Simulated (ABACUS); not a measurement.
Crystal: MgSe.

```
Se Mg
1.0
     0.00000    2.96893    2.96893
     2.96893    0.00000    2.96893
     2.96893    2.96893    0.00000
Se Mg
1 1
Direct
  0.75000 0.75000 0.75000
  0.00000 0.00000 0.00000
```

The cell comes from a database or a generator and needn't be the stable form of this composition.

| Property | Result |
| --- | --- |
| Program | ABACUS 3.10.1 |
| Task | single point |
| Functional | PBE |
| Potentials or basis | PseudoDojo NC SR 0.4.1 PBE standard |
| Cutoff | 1184 eV |
| Density cutoff | 4735 eV |
| Basis | plane waves |
| k mesh | 8 × 8 × 8 |
| Occupations | fermi-dirac, width 0.05 eV |
| Spin | no spin polarisation |

On this cell: pressure 1.4 GPa; largest force zero by symmetry; band gap on the k mesh 2.65 eV, direct.

The same run follows on a disturbed copy (atoms moved at random, drawn with an rms of 0.05 Å):

```
Se Mg
1.0
     0.00000    2.96893    2.96893
     2.96893    0.00000    2.96893
     2.96893    2.96893    0.00000
Se Mg
1 1
Direct
  0.74436 0.75134 0.75082
  0.99579 0.00543 0.00750
```

Task: What does the disturbed cell give?

Result: The energy moves by +2.4 meV/atom; pressure 1.5 GPa; largest force 0.207 eV/Å; band gap on the k mesh 2.59 eV, direct.

Forces in eV/Å, atoms in the order of the input:
```
Se   0.158  0.114  0.071
Mg  -0.158 -0.114 -0.071
```

Stress tensor (GPa, compression positive):
```
 1.44 -0.27 -0.42
-0.27  1.45 -0.57
-0.42 -0.57  1.46
```

Cost: of two timed runs behind this (PBE single point; inputs of 2 atoms), the shorter needed 9.5 s of wall time and the longer 72 s, on 4 MPI ranks of Intel Xeon Platinum 8375C (Ice Lake). Launch command: `OMP_NUM_THREADS=1 mpirun -np 4 abacus > log`. The hosts were shared with other jobs.
